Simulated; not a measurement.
**Computed properties of Ga$_{2}$Pt**

```xyz
3
Lattice="0.0000 2.9555 2.9555 2.9555 0.0000 2.9555 2.9555 2.9555 0.0000" Properties=species:S:1:pos:R:3 pbc="T T T"
Ga    1.4777    1.4777    1.4777
Ga    4.4332    4.4332    4.4332
Pt    0.0000    0.0000    0.0000
```

Atoms are numbered in the order listed.

The geometry is COD entry 9009033, unchecked; take it as a test cell.

Spin–orbit coupling is left out, though it moves levels of the heavy atoms by tenths of an eV or more.

All numbers are computed: DFT, PBE, all-electron LAPW, scalar-relativistic; DFT, PBE, PAW with the program's default frozen-core files, scalar-relativistic.

For LAPW: a Γ-centred 12×12×12 k mesh, Fermi–Dirac smearing of 0.05 eV, basis error target 1 meV/atom, no spin polarisation. PAW takes a cutoff of 420 eV at this cell. The runs share mesh, smearing and spin set-up. Values come from LAPW unless marked.

* Pressure at this cell: 6.27 GPa
* Band gap: none: bands cross the Fermi level, a metal
* Density of states at the Fermi level (0.2 eV bin): 1.15 states/eV per cell
* Löwdin charges (with 0.11 e of the cell spilling out of the atomic basis, so their sizes and signs hang on that basis): Ga1 -0.14, Pt3 0.39 e
* Bader charges (from the PAW run): Ga1 +0.66, Pt3 -1.33 e
* Volume per atom: 17.21 Å³

Of two timed runs behind this (inputs of 3 atoms), the shorter took 29 s of wall time and the longer 1.7 min, on one thread (processor not recorded). The program was a development build.
